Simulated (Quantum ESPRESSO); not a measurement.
Input of a Quantum ESPRESSO 7.5 run:

Contents of pw.in:

```
&CONTROL
  calculation = 'scf'
  prefix = 'pwscf'
  outdir = './tmp'
  pseudo_dir = './pseudo'
  tprnfor = .true.
  tstress = .true.
  disk_io = 'low'
/
&SYSTEM
  ibrav = 0
  celldm(1) = 8
  nat = 2
  ntyp = 2
  ecutwfc = 45
  ecutrho = 360
  nbnd = 16
  occupations = 'smearing'
  smearing = 'fd'
  degauss = 0.00367493
/
&ELECTRONS
  conv_thr = 4d-10
  electron_maxstep = 120
  mixing_beta = 0.5
/
ATOMIC_SPECIES
Sb   121.7600 sb_pbesol_v1.4.uspp.F.UPF
As    74.9216 as_pbesol_v1.uspp.F.UPF
CELL_PARAMETERS alat
  0.4801591225063   0.2772199986412   0.8779181679182
 -0.4801591225063   0.2772199986412   0.8779181679182
  0.0000000000000  -0.5544399972588   0.8779181679182
ATOMIC_POSITIONS crystal
Sb     0.7709015900    0.7709015900    0.7709015900
As     0.2291004100    0.2291004100    0.2291004100
K_POINTS automatic
8 8 8 0 0 0
```

Contents of pp_density.in:

```
&INPUTPP
  prefix = 'pwscf'
  outdir = './tmp'
  filplot = 'density.dat'
  plot_num = 0
/
&PLOT
  nfile = 1
  filepp(1) = 'density.dat'
  iflag = 3
  output_format = 6
  fileout = 'density.cube'
/
```

File pp_potential.in:

```
&INPUTPP
  prefix = 'pwscf'
  outdir = './tmp'
  filplot = 'potential.dat'
  plot_num = 11
/
&PLOT
  nfile = 1
  filepp(1) = 'potential.dat'
  iflag = 3
  output_format = 6
  fileout = 'potential.cube'
/
```

Potentials or basis: GBRV 1.5 PBEsol.

Run with:

```bash
$ OMP_NUM_THREADS=1 mpirun -n 2 pw.x -nk 2 -in pw.in > pw.out
$ OMP_NUM_THREADS=1 mpirun -n 1 pp.x -in pp_density.in > pp_density.out
$ OMP_NUM_THREADS=1 mpirun -n 1 pp.x -in pp_potential.in > pp_potential.out
```

(1) Estimate the pressure.

(2) Estimate the largest force.

Results:

(1) -1.7 GPa.

(2) 0.128 eV/Å.

A run of the PBEsol single point behind this (2 atoms in its input) took 26 s of wall time on 2 MPI ranks of Arm Neoverse V1. The host was shared, so the time is rough.
